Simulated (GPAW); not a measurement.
# HgS (Fm-3m) in GPAW: a series of runs

The runs below take HgS through single point, relaxation of cell and atoms, with PBE.

All numbers are computed with GPAW 26.7.0; they aren't measurements. Logs are shortened: lines on timing, memory, paths and dates and some standing lists are left out, and cuts for length are marked. The log counts tension as positive stress, the text compression.

## (1) The crystal as given

Symmetry: Fm-3m, No. 225, cubic system. Conventional cell: a = 5.582 Å, b = 5.582 Å, c = 5.582 Å, α = 90.00°, β = 90.00°, γ = 90.00°. Hg (site symmetry m-3m) has 6 S at 2.79 Å as nearest neighbours. S (site symmetry m-3m) has 6 Hg at 2.79 Å as nearest neighbours.

Measurements of this composition are mostly on another form, of space group No. 152.

## (2) Single point, PBE

run.py reads:

```python
from ase.dft.bandgap import bandgap
from ase.io import read, write
from ase.units import Bohr, GPa
from gpaw import GPAW, PW
from gpaw.elf import elf_from_dft_calculation

atoms = read('HgS.xyz')

calc = GPAW(mode=PW(600),
            xc='PBE',
            kpts={'size': (8, 8, 8), 'gamma': True},
            occupations={'name': 'methfessel-paxton', 'order': 0, 'width': 0.011},
            nbands=18,
            convergence={'density': 1e-05, 'energy': 1e-05},
            maxiter=150,
            txt='gpaw.txt')
atoms.calc = calc
energy = atoms.get_potential_energy()
forces = atoms.get_forces()
stress = atoms.get_stress()
calc.write('gs.gpw')
write('result.traj', atoms)
print(f'Energy: {energy:.6f} eV')
print('Forces (eV/A):')
print(forces.round(4))
print('Stress (GPa):', (stress / GPa).round(3))
print('Fermi level:', round(calc.get_fermi_level(), 4), 'eV')
print(f'Gap: {bandgap(calc)[0]:.4f} eV, direct: {bandgap(calc, direct=True)[0]:.4f} eV')

# fields on the real-space grid
write('density.cube', atoms, data=calc.get_pseudo_density() * Bohr**3)
write('potential.cube', atoms, data=calc.get_electrostatic_potential())
write('elf.cube', atoms, data=elf_from_dft_calculation(calc).data)
```

HgS.xyz reads:

```xyz
2
Lattice="0.0000000000 2.7907650000 2.7907650000 2.7907650000 0.0000000000 2.7907650000 2.7907650000 2.7907650000 0.0000000000" Properties=species:S:1:pos:R:3 pbc="T T T"
Hg     0.0000000000      0.0000000000      0.0000000000
S      2.7907650000      2.7907650000      2.7907650000
```

Potentials or basis: GPAW PAW data sets (gpaw-data 1.2.1), pw.

Command:

```sh
OMP_NUM_THREADS=1 python run.py
```

gpaw.txt:

```text
__  _  _
 | _ |_)|_||  |
 |__||  | ||/\| - 26.7.0

Input parameters:
  mode=PW(ecut=600.0),
  convergence={'density': 1e-05, 'energy': 1e-05},
  kpts=MonkhorstPack(size=(8, 8, 8), gamma=True),
  maxiter=150,
  nbands=18,
  occupations=Occupations(name='methfessel-paxton', order=0, width=0.011),
  xc=XC(name='PBE')

Diagonalizing LCAO Hamiltonian
Converting LCAO to pw mode

                S

       Hg

Atoms  # Å, Bohr magnetons
|   | symbol |        x |        y |        z |    initial magnetic moments |
|---|--------|----------|----------|----------|-----------------------------|
| 0 |     Hg | 0.000000 | 0.000000 | 0.000000 | ( 0.0000,  0.0000,  0.0000) |
| 1 |      S | 2.790765 | 2.790765 | 2.790765 | ( 0.0000,  0.0000,  0.0000) |

Unit cell  # Å
| periodic |        x |        y |        z |  lengths |    angles |
|----------|----------|----------|----------|----------|-----------|
|      yes | 0.000000 | 2.790765 | 2.790765 | 3.946738 | 60.000000 |
|      yes | 2.790765 | 0.000000 | 2.790765 | 3.946738 | 60.000000 |
|      yes | 2.790765 | 2.790765 | 0.000000 | 3.946738 | 60.000000 |

Number of symmetries: 48
Symmetry operations  # r_c * U_cc + t_c -> r_c
|    | kind |            matrix            |
|----|------|------------------------------|
|  0 |  σ   |  1, 0, 0,  1, 0,-1,  1,-1, 0 |
|  1 |  C2  |  1, 0, 0,  1,-1, 0,  1, 0,-1 |
|  2 |  E   |  1, 0, 0,  0, 1, 0,  0, 0, 1 |
|  3 |  σ   |  1, 0, 0,  0, 0, 1,  0, 1, 0 |
|  4 |  C4  |  1, 0,-1,  1, 0, 0,  1,-1, 0 |
|  5 |  S6  |  1, 0,-1,  1,-1, 0,  1, 0, 0 |
|  6 |  σ   |  1, 0,-1,  0, 1,-1,  0, 0,-1 |
|  7 |  C3  |  1, 0,-1,  0, 0,-1,  0, 1,-1 |
|  8 |  S6  |  1,-1, 0,  1, 0, 0,  1, 0,-1 |
|  9 |  C4  |  1,-1, 0,  1, 0,-1,  1, 0, 0 |
| 10 |  C3  |  1,-1, 0,  0,-1, 1,  0,-1, 0 |
| 11 |  σ   |  1,-1, 0,  0,-1, 0,  0,-1, 1 |
| 12 |  σ   |  0, 1, 0,  1, 0, 0,  0, 0, 1 |
| 13 |  C4  |  0, 1, 0,  0, 1,-1, -1, 1, 0 |
| 14 |  C3  |  0, 1, 0,  0, 0, 1,  1, 0, 0 |
| 15 |  S6  |  0, 1, 0, -1, 1, 0,  0, 1,-1 |
| 16 |  C2  |  0, 1,-1,  1, 0,-1,  0, 0,-1 |
| 17 |  σ   |  0, 1,-1,  0, 1, 0, -1, 1, 0 |
| 18 |  S4  |  0, 1,-1,  0, 0,-1,  1, 0,-1 |
| 19 |  C4  |  0, 1,-1, -1, 1, 0,  0, 1, 0 |
| 20 |  C3  |  0, 0, 1,  1, 0, 0,  0, 1, 0 |
| 21 |  σ   |  0, 0, 1,  0, 1, 0,  1, 0, 0 |
| 22 |  S6  |  0, 0, 1,  0,-1, 1, -1, 0, 1 |
| 23 |  C4  |  0, 0, 1, -1, 0, 1,  0,-1, 1 |
| 24 |  S4  |  0, 0,-1,  1, 0,-1,  0, 1,-1 |
| 25 |  C3  |  0, 0,-1,  0, 1,-1,  1, 0,-1 |
| 26 |  C2  |  0, 0,-1,  0,-1, 0, -1, 0, 0 |
| 27 |  S6  |  0, 0,-1, -1, 0, 0,  0,-1, 0 |
| 28 |  S4  |  0,-1, 1,  1,-1, 0,  0,-1, 0 |
| 29 |  C4  |  0,-1, 1,  0, 0, 1, -1, 0, 1 |
| 30 |  C2  |  0,-1, 1,  0,-1, 0,  1,-1, 0 |
| 31 |  σ   |  0,-1, 1, -1, 0, 1,  0, 0, 1 |
| 32 |  C3  |  0,-1, 0,  1,-1, 0,  0,-1, 1 |
| 33 |  S6  |  0,-1, 0,  0, 0,-1, -1, 0, 0 |
| 34 |  S4  |  0,-1, 0,  0,-1, 1,  1,-1, 0 |
| 35 |  C2  |  0,-1, 0, -1, 0, 0,  0, 0,-1 |
| 36 |  C2  | -1, 1, 0,  0, 1, 0,  0, 1,-1 |
| 37 |  S6  | -1, 1, 0,  0, 1,-1,  0, 1, 0 |
| 38 |  S4  | -1, 1, 0, -1, 0, 1, -1, 0, 0 |
| 39 |  C3  | -1, 1, 0, -1, 0, 0, -1, 0, 1 |
| 40 |  S6  | -1, 0, 1,  0, 0, 1,  0,-1, 1 |
| 41 |  C2  | -1, 0, 1,  0,-1, 1,  0, 0, 1 |
| 42 |  C3  | -1, 0, 1, -1, 1, 0, -1, 0, 0 |
| 43 |  S4  | -1, 0, 1, -1, 0, 0, -1, 1, 0 |
| 44 |  C2  | -1, 0, 0,  0, 0,-1,  0,-1, 0 |
| 45 |  i   | -1, 0, 0,  0,-1, 0,  0, 0,-1 |
[... 69 lines left out ...]
    |   5d | 10.000 |      -9.891 |    1.302 |
    |    s |        |      20.429 |    1.307 |
    |    d |        |      17.320 |    1.302 |

    Using partial waves for Hg as LCAO basis

  S:
    name:    Sulfur
    Z:       16.0
    valence: 6
    core:    10
    charge:  0.0  # [|e|]
    compensation charges:
      type: gauss
      rc: 0.24  # [Å]
      lmax: 2
    cutoffs:
      filter: 1.77  # [Å]
      core: 1.66  # [Å]
    projectors
    | kind |    occ | energy [eV] | rcut [Å] |
    |------|--------|-------------|----------|
    |   3s |  2.000 |     -17.254 |    0.974 |
    |   3p |  4.000 |      -7.008 |    0.979 |
    |    s |        |       9.957 |    0.974 |
    |    p |        |      20.203 |    0.979 |
    |    d |        |       0.000 |    0.900 |

    Using partial waves for S as LCAO basis

Reference energy: -544013.398625  # eV

eigensolver:
  PPCG
  Converge bands: occupied
  niter=2

density mixing:
  MSR1-Mixer
  Pratt-step length: 0.05
  Maximum mixing coefficient: 0.75
  Old densities: 10
  SVD Regularization: 0.005
  Good broyden scale: 1.0
  Trust region scale: 1.0
  Backstep threshold: 4.0
  History deletion threshold: 6.0
  Fourier metric: weight=20.0, sigma=0.015

occupation numbers:
  Methfessel-Paxton:
    width: 0.0110  # eV
    order: 0

poisson solver:
  ecut: 4800.0  # eV

xc functional:
  name: PBE with 2 nearest neighbor stencil

convergence criteria:
- Maximum integral of absolute [dens]ity change: 1e-05 electrons / valence electron
- Maximum [total energy] change in last 3 cyles: 1e-05 eV / valence electron
- Maximum integral of absolute [eigenst]ate change: 4e-08 eV^2 / valence electron
maximum number of iterations: 150

SCF iterations
|iter     | |      energy | eigst |  dens |
|---------|-|-------------|-------|-------|
|iter:   1| |   -5.345032 | -0.18 |       |
|iter:   2| |   -5.241287 | -2.13 | -1.26 |
|iter:   3| |   -4.998279 | -1.93 | -1.32 |
|iter:   4| |   -5.012819 | -2.64 | -1.74 |
|iter:   5| |   -5.021525 | -3.06 | -2.12 |
|iter:   6| |   -5.022249 | -4.22 | -3.00 |
|iter:   7| |   -5.022317 | -5.24 | -3.74 |
|iter:   8| |   -5.022321c| -6.23 | -4.18 |
|iter:   9| |   -5.022322c| -8.06c| -5.12c|

Converged in 9 steps
Energy contributions relative to reference atoms: (reference = -544013.398625)

Energy contributions:
  Kinetic:          26.970241
  Coulomb:         -22.137980
  Zero:             -2.105550
  External:          0.000000
  Xc:               -7.748975
  Entropy:          -0.000115
  Spinorbit:         0.000000
  ----------------------------
  Free energy:      -5.022379
  Extrapolated:     -5.022322

dipole moment: (-19.090628, -19.090628, -19.090628)  # |e|*Ang

Fermi level: 5.689
Eigenvalues  # (at kpt = [0.000, 0.000, 0.000])
| band index |      eig [eV] | occ [0-2] |
|------------|---------------|-----------|
|          0 |       -56.937 |     2.000 |
|        ... |               |           |
|          5 |        -0.566 |     2.000 |
|          6 |        -0.566 |     2.000 |
|          7 |        -0.561 |     2.000 |
|          8 |        -0.561 |     2.000 |
|          9 |         4.495 |     2.000 |
|         10 |         4.495 |     2.000 |
|         11 |         4.495 |     2.000 |
|         12 |         4.960 |     2.000 |
|         13 |        15.255 |     0.000 |
|         14 |        15.255 |     0.000 |
|         15 |        15.255 |     0.000 |
|         16 |        16.690 |     0.000 |
|         17 |        16.690 |     0.000 |

No gap
No difference between direct/indirect transitions

Forces  # eV/Ang
|        x |        y |        z |
|----------|----------|----------|
|  0.00000 |  0.00000 |  0.00000 |  # Hg   0
| -0.00000 | -0.00000 | -0.00000 |  # S    1

Stress tensor  # eV/Ang^3
|        x |        y |        z |
|----------|----------|----------|
| 0.001789 | 0.000000 | 0.000000 |
| 0.000000 | 0.001789 | 0.000000 |
| 0.000000 | 0.000000 | 0.001789 |

# Writing to gs.gpw (mode='')
```

stdout:

```text
Energy: -5.022322 eV
Forces (eV/A):
[[ 0.  0.  0.]
 [-0. -0. -0.]]
Stress (GPa): [0.287 0.287 0.287 0.    0.    0.   ]
Fermi level: 5.6888 eV
Gap: 0.0000 eV, direct: 0.0000 eV
```

It took 28 s on 1 thread of Arm Neoverse N1, shared host; peak memory 0.16 GiB.

What came out:

```
Free energy            : -5.0224 eV
Pressure               : -0.3 GPa
Band gap on the k mesh : none (metal or under the smearing width)
```

Levels at points of the mesh, in eV from the Fermi level:
```tsv
k point	band 9	band 10	band 11	band 12	band 13	band 14
(0.00, 0.00, 0.00)	-6.25	-1.19	-1.19	-1.19	-0.73	9.57
(0.50, 0.50, 0.00)	-5.25	-4.28	-2.41	-2.41	-1.44	6.72
(0.50, 0.50, 0.50)	-5.94	-4.81	0.14	0.14	3.21	4.90
```

Spin-orbit coupling is left out, which matters for the levels of Hg.

## (3) Relaxation of cell and atoms, PBE

run.py reads:

```python
from ase import Atoms
from ase.filters import FrechetCellFilter
from ase.io import write
from ase.optimize import BFGS
from gpaw import GPAW, PW

atoms = Atoms(['Hg', 'S'],
              cell=[[0.0, 2.790765, 2.790765],
                    [2.790765, 0.0, 2.790765],
                    [2.790765, 2.790765, 0.0]],
              scaled_positions=[[0.0, 0.0, 0.0],
                                [0.5, 0.5, 0.5]],
              pbc=True)

calc = GPAW(mode=PW(600),
            xc='PBE',
            kpts={'size': (8, 8, 8), 'gamma': True},
            occupations={'name': 'fermi-dirac', 'width': 0.05},
            nbands=18,
            convergence={'density': 1e-05, 'forces': 0.0001},
            maxiter=150,
            txt='gpaw.txt')
atoms.calc = calc
opt = BFGS(FrechetCellFilter(atoms), trajectory='relax.traj', logfile='-')
done = opt.run(fmax=0.02, steps=60)
calc.write('gs.gpw')
write('result.traj', atoms)
print('Converged:', done)
print('Cell:', atoms.cell.cellpar().round(4))
print('Volume:', round(atoms.get_volume(), 4))
print(atoms.get_scaled_positions().round(5))
```

Potentials or basis: GPAW PAW data sets (gpaw-data 1.2.1), pw.

Command:

```sh
OMP_NUM_THREADS=1 python run.py
```

gpaw.txt:

```text
__  _  _
 | _ |_)|_||  |
 |__||  | ||/\| - 26.7.0

Input parameters:
  mode=PW(ecut=600.0),
  convergence={'density': 1e-05, 'forces': 0.0001},
  kpts=MonkhorstPack(size=(8, 8, 8), gamma=True),
  maxiter=150,
  nbands=18,
  occupations=Occupations(name='fermi-dirac', width=0.05),
  xc=XC(name='PBE')

Diagonalizing LCAO Hamiltonian
Converting LCAO to pw mode

                S

       Hg

Atoms  # Å, Bohr magnetons
|   | symbol |        x |        y |        z |    initial magnetic moments |
|---|--------|----------|----------|----------|-----------------------------|
| 0 |     Hg | 0.000000 | 0.000000 | 0.000000 | ( 0.0000,  0.0000,  0.0000) |
| 1 |      S | 2.790765 | 2.790765 | 2.790765 | ( 0.0000,  0.0000,  0.0000) |

Unit cell  # Å
| periodic |        x |        y |        z |  lengths |    angles |
|----------|----------|----------|----------|----------|-----------|
|      yes | 0.000000 | 2.790765 | 2.790765 | 3.946738 | 60.000000 |
|      yes | 2.790765 | 0.000000 | 2.790765 | 3.946738 | 60.000000 |
|      yes | 2.790765 | 2.790765 | 0.000000 | 3.946738 | 60.000000 |

Number of symmetries: 48
Symmetry operations  # r_c * U_cc + t_c -> r_c
|    | kind |            matrix            |
|----|------|------------------------------|
|  0 |  σ   |  1, 0, 0,  1, 0,-1,  1,-1, 0 |
|  1 |  C2  |  1, 0, 0,  1,-1, 0,  1, 0,-1 |
|  2 |  E   |  1, 0, 0,  0, 1, 0,  0, 0, 1 |
|  3 |  σ   |  1, 0, 0,  0, 0, 1,  0, 1, 0 |
|  4 |  C4  |  1, 0,-1,  1, 0, 0,  1,-1, 0 |
|  5 |  S6  |  1, 0,-1,  1,-1, 0,  1, 0, 0 |
|  6 |  σ   |  1, 0,-1,  0, 1,-1,  0, 0,-1 |
|  7 |  C3  |  1, 0,-1,  0, 0,-1,  0, 1,-1 |
|  8 |  S6  |  1,-1, 0,  1, 0, 0,  1, 0,-1 |
[... 224 lines left out ...]
No gap
No difference between direct/indirect transitions

Stress tensor  # eV/Ang^3
|         x |        y |         z |
|-----------|----------|-----------|
|  0.001514 | 0.000000 | -0.000000 |
|  0.000000 | 0.001514 |  0.000000 |
| -0.000000 | 0.000000 |  0.001514 |

Forces  # eV/Ang
|       x |       y |       z |
|---------|---------|---------|
| 0.00000 | 0.00000 | 0.00000 |  # Hg   0
| 0.00000 | 0.00000 | 0.00000 |  # S    1

Interpolating wave functions to new cell

                S

       Hg

Atoms  # Å, Bohr magnetons
|   | symbol |        x |        y |        z |    initial magnetic moments |
|---|--------|----------|----------|----------|-----------------------------|
| 0 |     Hg | 0.000000 | 0.000000 | 0.000000 | ( 0.0000,  0.0000,  0.0000) |
| 1 |      S | 2.790109 | 2.790109 | 2.790109 | ( 0.0000,  0.0000,  0.0000) |

Unit cell  # Å
| periodic |        x |         y |         z |  lengths |    angles |
|----------|----------|-----------|-----------|----------|-----------|
|      yes | 0.000000 |  2.790109 |  2.790109 | 3.945810 | 60.000000 |
|      yes | 2.790109 | -0.000000 |  2.790109 | 3.945810 | 60.000000 |
|      yes | 2.790109 |  2.790109 | -0.000000 | 3.945810 | 60.000000 |

Number of symmetries: 48
Symmetry operations  # r_c * U_cc + t_c -> r_c
|    | kind |            matrix            |
|----|------|------------------------------|
|  0 |  σ   |  1, 0, 0,  1, 0,-1,  1,-1, 0 |
|  1 |  C2  |  1, 0, 0,  1,-1, 0,  1, 0,-1 |
|  2 |  E   |  1, 0, 0,  0, 1, 0,  0, 0, 1 |
|  3 |  σ   |  1, 0, 0,  0, 0, 1,  0, 1, 0 |
|  4 |  C4  |  1, 0,-1,  1, 0, 0,  1,-1, 0 |
|  5 |  S6  |  1, 0,-1,  1,-1, 0,  1, 0, 0 |
|  6 |  σ   |  1, 0,-1,  0, 1,-1,  0, 0,-1 |
|  7 |  C3  |  1, 0,-1,  0, 0,-1,  0, 1,-1 |
|  8 |  S6  |  1,-1, 0,  1, 0, 0,  1, 0,-1 |
[... 221 lines left out ...]
No gap
No difference between direct/indirect transitions

Stress tensor  # eV/Ang^3
|         x |        y |         z |
|-----------|----------|-----------|
|  0.001223 | 0.000000 | -0.000000 |
|  0.000000 | 0.001223 |  0.000000 |
| -0.000000 | 0.000000 |  0.001223 |

Forces  # eV/Ang
|       x |        y |        z |
|---------|----------|----------|
| 0.00000 | -0.00000 | -0.00000 |  # Hg   0
| 0.00000 |  0.00000 |  0.00000 |  # S    1

Interpolating wave functions to new cell

                S

       Hg

Atoms  # Å, Bohr magnetons
|   | symbol |        x |         y |         z |    initial magnetic moments |
|---|--------|----------|-----------|-----------|-----------------------------|
| 0 |     Hg | 0.000000 | -0.000000 | -0.000000 | ( 0.0000,  0.0000,  0.0000) |
| 1 |      S | 2.787360 |  2.787360 |  2.787360 | ( 0.0000,  0.0000,  0.0000) |

Unit cell  # Å
| periodic |        x |         y |         z |  lengths |    angles |
|----------|----------|-----------|-----------|----------|-----------|
|      yes | 0.000000 |  2.787360 |  2.787360 | 3.941922 | 60.000000 |
|      yes | 2.787360 | -0.000000 |  2.787360 | 3.941922 | 60.000000 |
|      yes | 2.787360 |  2.787360 | -0.000000 | 3.941922 | 60.000000 |

Number of symmetries: 48
Symmetry operations  # r_c * U_cc + t_c -> r_c
|    | kind |            matrix            |
|----|------|------------------------------|
|  0 |  σ   |  1, 0, 0,  1, 0,-1,  1,-1, 0 |
|  1 |  C2  |  1, 0, 0,  1,-1, 0,  1, 0,-1 |
|  2 |  E   |  1, 0, 0,  0, 1, 0,  0, 0, 1 |
|  3 |  σ   |  1, 0, 0,  0, 0, 1,  0, 1, 0 |
|  4 |  C4  |  1, 0,-1,  1, 0, 0,  1,-1, 0 |
|  5 |  S6  |  1, 0,-1,  1,-1, 0,  1, 0, 0 |
|  6 |  σ   |  1, 0,-1,  0, 1,-1,  0, 0,-1 |
|  7 |  C3  |  1, 0,-1,  0, 0,-1,  0, 1,-1 |
|  8 |  S6  |  1,-1, 0,  1, 0, 0,  1, 0,-1 |
[... 222 lines left out ...]
No gap
No difference between direct/indirect transitions

Stress tensor  # eV/Ang^3
|         x |         y |         z |
|-----------|-----------|-----------|
| -0.000007 |  0.000000 |  0.000000 |
|  0.000000 | -0.000007 |  0.000000 |
|  0.000000 |  0.000000 | -0.000007 |

Forces  # eV/Ang
|        x |       y |        z |
|----------|---------|----------|
| -0.00000 | 0.00000 | -0.00000 |  # Hg   0
|  0.00000 | 0.00000 | -0.00000 |  # S    1

# Writing to gs.gpw (mode='')
```

It took 67 s on 1 thread of Arm Neoverse N1, shared host; peak memory 0.18 GiB.

Results:

* Free energy: -5.0277 eV
* Relaxed volume: 21.66 Å³/atom
* Relaxed cell: a = 3.942 Å, b = 3.942 Å, c = 3.942 Å, α = 60.00°, β = 60.00°, γ = 60.00°
* Space group after relaxing (to 0.05 Å): Fm-3m (No. 225)
* Energy gained by relaxing: 0.0 meV/atom
* Ionic steps: 3
* Pressure after relaxing: 0.0 GPa
* Band gap on the k mesh: none (metal or under the smearing width)

Final structure:
```
Hg S
1.0
     0.00000    2.78736    2.78736
     2.78736    0.00000    2.78736
     2.78736    2.78736    0.00000
Hg S
1 1
Direct
  0.00000 0.00000 0.00000
  0.50000 0.50000 0.50000
```

Levels at points of the mesh, in eV from the Fermi level:
| k point | band 9 | band 10 | band 11 | band 12 | band 13 | band 14 |
| --- | --- | --- | --- | --- | --- | --- |
| (0.00, 0.00, 0.00) | -6.29 | -1.24 | -1.24 | -1.24 | -0.75 | 9.53 |
| (0.50, 0.50, 0.00) | -5.28 | -4.34 | -2.46 | -2.46 | -1.47 | 6.68 |
| (0.50, 0.50, 0.50) | -5.98 | -4.85 | 0.11 | 0.11 | 3.17 | 4.89 |

Caveat: the real-space grid changes only in steps as the cell moves. The run has no spin-orbit coupling, so splittings on Hg are missing.
